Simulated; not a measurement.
**Compressing BaAl₄: a fit and a missing row**

BaAl₄, I4/mmm, a = 4.569 Å, c = 11.330 Å. The structure is a Materials Project entry; whether it is the stable form wasn't checked. The program: PBE, PAW, 420 eV, Γ-centred 12×12×12 mesh on 5 atoms, Gaussian smearing 0.10 eV; no spin polarisation. Shape and atoms are relaxed at each volume; pressure is positive in compression.

```
V (Å³/atom) P (GPa)
     20.818        ?
     21.527     5.84
     22.237     3.58
     22.947     1.64
     23.657    -0.01
     24.366    -1.42
     25.076    -2.63
     26.022    -3.97
```

Task: Take V0 = 23.657 Å³/atom, count pressures from its P0 = -0.01 GPa, fit the third-order Birch–Murnaghan form to the other rows, and predict the missing pressure.

Result: With the Eulerian strain f = ½[(V0/V)^(2/3) − 1] and y = (P − P0)/[3f(1 + 2f)^(5/2)], the form is the line y = B0 + 1.5 B0 (B0′ − 4) f. Rows (f, y): 0.03246, 51.3; 0.02107, 51.2; 0.01026, 51.0; -0.00975, 50.6; -0.01905, 50.5; -0.03077, 50.3. Means f = 0.0007033, y = 50.817; Σ(Δf)² = 0.003005, ΣΔfΔy = 0.04969; the slope is their ratio. y = 50.81 + 16.54 f GPa, so B0 = 50.8 GPa and B0′ = 4 + 2 × (16.54)/(3 × 50.81) = 4.22. At V = 20.818, f = 0.04448, y = 51.55 and P = 8.50 GPa. The run gave 8.48 GPa, so the fit is 0.02 GPa too high, a small miss on the scale of the series.

Wall time of the runs with 5 atoms in the input, where recorded: PBE fixed-volume relaxation (7 runs), 68 to 86 s each; PBE cell relaxation, 96 s. They ran on one thread of AMD EPYC 7R43 (Zen 3). This isn't a like-for-like benchmark. The hosts were shared with other jobs. The program was a development build.
